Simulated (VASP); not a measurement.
# CoH (Fm-3m) in VASP: notebook, part 2 of 2

VASP 6.6.1. The steps go on from the part before.

**3. Single point, PBE, collinear spin, typed start**

This run uses another cell than the first one, of 6.45 Å³/atom, 1.030 times its volume.

Contents of INCAR:

```
PREC = Accurate
ENCUT = 520
EDIFF = 1E-7
ISMEAR = 0
SIGMA = 0.02
LREAL = F
LASPH = T
NELM = 150
ALGO = Fast
ISIF = 2
LWAVE = F
LCHARG = F
ISPIN = 2
MAGMOM = 2 0
LORBIT = 11
LMAXMIX = 4
GGA = PE
NBANDS = 16
```

Contents of KPOINTS:

```
Automatic mesh
0
Gamma
  15 15 15
```

Contents of POSCAR:

```
CoH
1.0
    0.0000000000      1.8612100424      1.8612100424
    1.8612100424      0.0000000000      1.8612100424
    1.8612100424      1.8612100424      0.0000000000
Co H
1 1
Direct
    0.0000000000      0.0000000000      0.0000000000
    0.5000000000      0.5000000000      0.5000000000
```

Potentials or basis: VASP PAW PBE potentials, release 64 (Co, H).

The run is started by

```
$ cat potpaw_PBE.64/Co/POTCAR potpaw_PBE.64/H/POTCAR > POTCAR
$ mpirun -np 1 vasp_std > vasp.out
```

OUTCAR:

```text
PREC = Accurate
   ENCUT = 520
   EDIFF = 1E-7
   ISMEAR = 0
   LREAL = F
   LASPH = T
   NELM = 150
   ISIF = 2
   ISPIN = 2
   LORBIT = 11
   GGA = PE

 ion  position               nearest neighbor table
   1  0.000  0.000  0.000-   2 1.86   2 1.86   2 1.86   2 1.86   2 1.86   2 1.86
   2  0.500  0.500  0.500-   1 1.86   1 1.86   1 1.86   1 1.86   1 1.86   1 1.86

  LATTYP: Found a face centered cubic cell.
 ALAT       =     3.7224200848

  Lattice vectors:

 A1 = (   0.0000000000,   1.8612100424,   1.8612100424)
 A2 = (   1.8612100424,   0.0000000000,   1.8612100424)
 A3 = (   1.8612100424,   1.8612100424,   0.0000000000)

Analysis of symmetry for initial positions (statically):
=====================================================================
 Subroutine PRICEL returns:
 Original cell was already a primitive cell.

 Routine SETGRP: Setting up the symmetry group for a
 face centered cubic supercell.

 Subroutine GETGRP returns: Found 48 space group operations
 (whereof 48 operations were pure point group operations)
 out of a pool of 48 trial point group operations.

The static configuration has the point symmetry O_h .

Analysis of symmetry for dynamics (positions and initial velocities):
=====================================================================
 Subroutine PRICEL returns:
 Original cell was already a primitive cell.

 Routine SETGRP: Setting up the symmetry group for a
 face centered cubic supercell.

 Subroutine GETGRP returns: Found 48 space group operations
 (whereof 48 operations were pure point group operations)
 out of a pool of 48 trial point group operations.

The dynamic configuration has the point symmetry O_h .

Analysis of structural, dynamic, and magnetic symmetry:
=====================================================================
 Subroutine PRICEL returns:
 Original cell was already a primitive cell.

 Routine SETGRP: Setting up the symmetry group for a
 face centered cubic supercell.

 Subroutine GETGRP returns: Found 48 space group operations
 (whereof 48 operations were pure point group operations)
 out of a pool of 48 trial point group operations.

The overall configuration has the point symmetry O_h .

 Subroutine INISYM returns: Found 48 space group operations
 (whereof 48 operations are pure point group operations),
 and found     1 'primitive' translations

----------------------------------------------------------------------------------------

                                     Primitive cell

  volume of cell :      12.8948

  direct lattice vectors                    reciprocal lattice vectors
     0.000000000  1.861210042  1.861210042    -0.268642436  0.268642436  0.268642436
     1.861210042  0.000000000  1.861210042     0.268642436 -0.268642436  0.268642436
     1.861210042  1.861210042  0.000000000     0.268642436  0.268642436 -0.268642436

  length of vectors
     2.632148484  2.632148484  2.632148484     0.465302349  0.465302349  0.465302349

  position of ions in fractional coordinates (direct lattice)
     0.000000000  0.000000000  0.000000000
     0.500000000  0.500000000  0.500000000

  ion indices of the primitive-cell ions
   primitive index   ion index
                 1           1
                 2           2

[... 63 lines left out ...]
   ISTART =      0    job   : 0-new  1-cont  2-samecut
   ICHARG =      2    charge: 1-file 2-atom 10-const
   ISPIN  =      2    spin polarized calculation?
   LNONCOLLINEAR =      F non collinear calculations
   LSORBIT =      F    spin-orbit coupling
   LASPH  =      T    aspherical Exc in radial PAW
   ENCUT  =  520.0 eV  38.22 Ry    6.18 a.u.   4.89  4.89  4.89*2*pi/ulx,y,z
   NELM   =    150;   NELMIN=  2; NELMDL= -5     # of ELM steps
   EDIFF  = 0.1E-06   stopping-criterion for ELM
   LREAL  =      F    real-space projection
   EDIFFG = 0.1E-05   stopping-criterion for IOM
   NSW    =      0    number of steps for IOM
   IBRION =     -1    ionic relax: 0-MD 1-quasi-New 2-CG
   NFREE  =      0    steps in history (QN), initial steepest desc. (CG)
   ISIF   =      2    stress and relaxation
   ISYM   =      2    0-nonsym 1-usesym 2-fastsym
   POTIM  = 0.5000    time-step for ionic-motion
   TEBEG  =    0.0;   TEEND  =   0.0 temperature during run
   PSTRESS=    0.0 pullay stress
   NELECT =      10.0000    total number of electrons
   NUPDOWN=      -1.0000    fix difference up-down
   EMIN   =  10.00;   EMAX   =-10.00  energy-range for DOS
   EFERMI =   0.00;   METHOD = LEGACY
   ISMEAR =     0;   SIGMA  =   0.02  broadening in eV -4-tet -1-fermi 0-gaus
   EFERMI_NEDOS =   21; number of points for ismear=-14 and -15
   IALGO  =     68    algorithm
   IMIX   =      4    mixing-type and parameters
     AMIX     =   0.40;   BMIX     =  1.00
     AMIX_MAG =   1.60;   BMIX_MAG =  1.00
  volume/ion in A,a.u.               =       6.45        43.51
  Fermi-wavevector in a.u.,A,eV,Ry     =   1.504075  2.842289 30.779659  2.262241
  Thomas-Fermi vector in A             =   2.615102
   LORBIT       =     11    0 simple, 1 ext, 2 COOP (PROOUT), +10 PAW based schemes
   GGA     = PE    functional components
   LHFCALC =     F    Hartree Fock is set to
   AEXX    =    0.0000 exact exchange contribution
   IVDW    =     0    specifies the selected vdW correction
   LEPSILON=     F    determine dielectric tensor
   LRPA    =     F    only Hartree local field effects (RPA)
 spin polarized calculation
 RMM-DIIS sequential band-by-band and
 Gauss-broadening in eV      SIGMA  =   0.02
  energy-cutoff  :      520.00
  volume of cell :       12.89
 maximum number of plane-waves:       359
   NGX =  9   NGY =  9   NGZ =  9

 number of electron      10.0000002 magnetization       1.2321640

 Free energy of the ion-electron system (eV)
  ---------------------------------------------------
  ext. energy  EPLUGINS =         0.00000000
  ---------------------------------------------------
  free energy    TOTEN  =       -10.37446971 eV

  energy without entropy =      -10.37422038  energy(sigma->0) =      -10.37434505

 E-fermi :   9.8569     XC(G=0): -13.2308

 val. band max:        9.8516108942   @ k =   0.4000   0.3333   0.0000
 cond. band min:       9.8784822018   @ k =  -0.2667   0.2667   0.0667
 fundamental gap:      0.0268713076
 Fermi energy:         9.8569402898

 spin component 1

 k-point     1 :       0.0000    0.0000    0.0000
  band No.  band energies     occupation
      1      -2.3688      1.00000
      2       7.2321      1.00000
      3       7.2321      1.00000
      4       7.2321      1.00000
      5       8.2736      1.00000
      6       8.2736      1.00000
[... 435 lines left out ...]
      5       7.8688      1.00000
      6       8.4363      1.00000
[... 8 lines left out ...]
     15      41.2428      0.00000
     16      44.9315      0.00000

 [... further k-points ...]

 spin component 2

 k-point     1 :       0.0000    0.0000    0.0000
  band No.  band energies     occupation
      1      -2.3949      1.00000
      2       8.5811      1.00000
      3       8.5811      1.00000
      4       8.5811      1.00000
      5       9.4301      1.00000
      6       9.4301      1.00000
[... 435 lines left out ...]
      5       9.0798      1.00000
      6       9.6212      1.00000
[... 8 lines left out ...]
     15      41.2367      0.00000
     16      45.2473      0.00000

 [... further k-points ...]
[... 5 lines left out ...]
  --------------------------------------------------------------------------------------
  -------------------------------------------------------------------------------------
  Total       -0.2748861     -0.2748861     -0.2748861      0.0000000      0.0000000      0.0000000
  in kB      -34.1544367    -34.1544367    -34.1544367      0.0000000      0.0000000      0.0000000
  external PRESSURE =     -34.1544367 kB  Pullay stress =       0.0000000 kB

 VOLUME and BASIS-vectors are now :
 -----------------------------------------------------------------------------
  energy-cutoff  :      520.00
  volume of cell :       12.89
      direct lattice vectors                 reciprocal lattice vectors
     0.000000000  1.861210042  1.861210042    -0.268642436  0.268642436  0.268642436
     1.861210042  0.000000000  1.861210042     0.268642436 -0.268642436  0.268642436
     1.861210042  1.861210042  0.000000000     0.268642436  0.268642436 -0.268642436

 POSITION                                       TOTAL-FORCE (eV/Angst)
 -----------------------------------------------------------------------------------
      0.00000      0.00000      0.00000         0.000000     -0.000000      0.000000
      1.86121      1.86121      1.86121        -0.000000      0.000000     -0.000000
 -----------------------------------------------------------------------------------
    total drift:                                0.000000     -0.000000      0.000000

  FREE ENERGIE OF THE ION-ELECTRON SYSTEM (eV)
  ---------------------------------------------------
  free  energy   TOTEN  =       -10.3744697123 eV

  energy  without entropy=      -10.3742203811  energy(sigma->0) =      -10.37434505

 total charge

# of ion       s       p       d       tot
------------------------------------------
    1        0.388   0.516   7.409   8.313
    2        0.502   0.039   0.000   0.541
--------------------------------------------------
tot          0.891   0.555   7.409   8.854

 magnetization (x)

# of ion       s       p       d       tot
------------------------------------------
    1       -0.008  -0.020   1.297   1.269
    2       -0.006  -0.003   0.000  -0.009
--------------------------------------------------
tot         -0.014  -0.023   1.297   1.260
```

stdout:

```text
POSCAR found type information on POSCAR CoH
 POSCAR found :  2 types and       2 ions
 scaLAPACK will be used
 LDA part: xc-table for (Slater+PW92), standard interpolation
 POSCAR, INCAR and KPOINTS ok, starting setup
 FFT: planning ... GRIDC
 FFT: planning ... GRID_SOFT
 FFT: planning ... GRID
 WAVECAR not read
 entering main loop
WARNING in EDDRMM: call to ZHEGV failed, returncode =   8  4     13
WARNING in EDDRMM: call to ZHEGV failed, returncode =   8  4     13
WARNING in EDDRMM: call to ZHEGV failed, returncode =   6  3     13
WARNING in EDDRMM: call to ZHEGV failed, returncode =   8  4     14
 num prob WARNING in EDDRMM: call to ZHEGV failed, returncode =   6  3     15
WARNING in EDDRMM: call to ZHEGV failed, returncode =   8  4     12
```

Wall time 27 s (1 thread of Intel Xeon 6975P-C (Granite Rapids), shared host); peak memory 0.16 GiB.

What came out:

* Free energy: -10.3745 eV
* Pressure: -3.4 GPa
* Band gap on the k mesh: none (metal or under the smearing width)
* Net moment: 1.23 μB per cell
* Site moments: Co +1.27; H -0.01 μB
* Valence electrons inside the program's atomic spheres: Co 8.31; H 0.54

Levels at points of the mesh, in eV from the Fermi level:
Spin up:
```csv
k point,band 4,band 5,band 6,band 7,band 8,band 9
"(0.00, 0.00, 0.00)",-2.62,-1.58,-1.58,14.44,20.47,20.82
```
Spin down:
| k point | band 2 | band 3 | band 4 | band 5 | band 6 | band 7 |
| --- | --- | --- | --- | --- | --- | --- |
| (0.00, 0.00, 0.00) | -1.28 | -1.28 | -1.28 | -0.43 | -0.43 | 14.43 |
